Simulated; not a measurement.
# MnPt3: convergence and cost

One table from this session's results is given with a row withheld; the runs are named, their logs left out.

Computed with an electronic-structure code (DFT r2SCAN, scalar-relativistic, plane waves, PAW for the base; runs at other levels say so in their headings and inputs, unless a step's input says otherwise).

1 further run of the same task is left out (set aside as unsound or not needed). Runs told in other sessions of the task aren't counted.

## The system as given

It takes space group Pm-3m (No. 221, cubic). Conventional cell: a = 3.897 Å, b = 3.897 Å, c = 3.897 Å, α = 90.00°, β = 90.00°, γ = 90.00°. Mn (site symmetry m-3m) is surrounded by 12 Pt at 2.76 Å. Pt (site symmetry 4/mmm) has 4 Mn at 2.76 Å and 8 Pt at 2.76 Å in its first shell of neighbours.

Structure file:

```xyz
4
Lattice="3.8970 0.0000 0.0000 0.0000 3.8970 0.0000 0.0000 0.0000 3.8970" Properties=species:S:1:pos:R:3 pbc="T T T"
Mn    0.0000    0.0000    0.0000
Pt    0.0000    1.9485    1.9485
Pt    1.9485    0.0000    1.9485
Pt    1.9485    1.9485    0.0000
```

The structure comes from the Crystallography Open Database; it is used as listed.

## The base input

input.yaml

```yaml
crystal:
  lattice:
    - [3.897, 0.0, 0.0]
    - [0.0, 3.897, 0.0]
    - [0.0, 0.0, 3.897]
  atoms:
    - { symbol: Mn, position: [0.0, 0.0, 0.0], spin: 4.45 }
    - { symbol: Pt, position: [0.0, 0.5, 0.5], spin: 0.27 }
    - { symbol: Pt, position: [0.5, 0.0, 0.5], spin: 0.27 }
    - { symbol: Pt, position: [0.5, 0.5, 0.0], spin: 0.27 }
basis:
  ecutwfc: 500
kpoints:
  mp_grid: { grid: [12, 12, 12] }
hamiltonian:
  xc: r2scan
scf:
  occupations: { method: gaussian, width: 0.1 }
output:
  forces: true
  stress: true
  eigenvalues: true
  populations: true
magnetization:
  spin_polarized: true
```

It was run beforehand and gave: -10379.1042 eV/atom at zero smearing, pressure 2.13 GPa, largest force 0.000 eV/Å, no gap on the mesh, site moments Mn +4.04, Pt +0.19 (×3) μB, in 19 SCF cycles and 99 s.

The first run:

input.yaml

```yaml
crystal:
  lattice:
    - [3.897, 0.0, 0.0]
    - [0.0, 3.897, 0.0]
    - [0.0, 0.0, 3.897]
  atoms:
    - { symbol: Mn, position: [0.0, 0.0, 0.0], spin: 4.44 }
    - { symbol: Pt, position: [0.0, 0.5, 0.5], spin: 0.21 }
    - { symbol: Pt, position: [0.5, 0.0, 0.5], spin: 0.21 }
    - { symbol: Pt, position: [0.5, 0.5, 0.0], spin: 0.21 }
basis:
  ecutwfc: 420
kpoints:
  mp_grid: { grid: [12, 12, 12] }
hamiltonian:
  xc: lda
scf:
  occupations: { method: gaussian, width: 0.1 }
output:
  forces: true
  stress: true
  eigenvalues: true
  populations: true
magnetization:
  spin_polarized: true
relax:
  adjacent_minimum: "off"
  f_tol: 0.01
  max_steps: 60
  cell: { stress_tol: 0.05 }
```

Started as:

```
dft run input.yaml --threads 1 --pin off --max-ram 2560MiB --backend cpu --events-out ev --progress --plain --runs-dir out
```

Among the steps run: Relaxation, functional: LDA; Relaxation, functional: PBEsol; Relaxation, functional: PBE; Relaxation, functional: r2SCAN.

One table of the session follows, with a row left open; its other results are not shown here.

It belongs to the step «What the functional of a full relaxation changes». 

```
functional  a (Å)  volume (Å³/atom)
       LDA      ?                 ?
    PBEsol  3.873             14.52
       PBE  3.927             15.14
    r2SCAN  3.909             14.94
```

**Question.** Estimate the row for LDA.

As computed: a (Å): 3.842; volume (Å³/atom): 14.18. In the column «a (Å)» it is the lowest.

To keep in mind: The reported cell holds thermal expansion and zero-point motion, which these runs lack, so a slightly small volume is expected. The magnetic state reached may not be the lowest one. Warnings in the runs' records: stability check not made.

Wall times with 4 atoms in the input, where recorded: r2SCAN single point, 2 min; PBEsol cell relaxation, 2.8 min; PBE cell relaxation, 2.9 min; LDA cell relaxation, 3.4 min; r2SCAN cell relaxation, 6.7 min. They ran on one thread of Arm Neoverse V2. The times give a sense of scale, and aren't a controlled comparison. The hosts were shared, so the times are rough. The program was a development build.
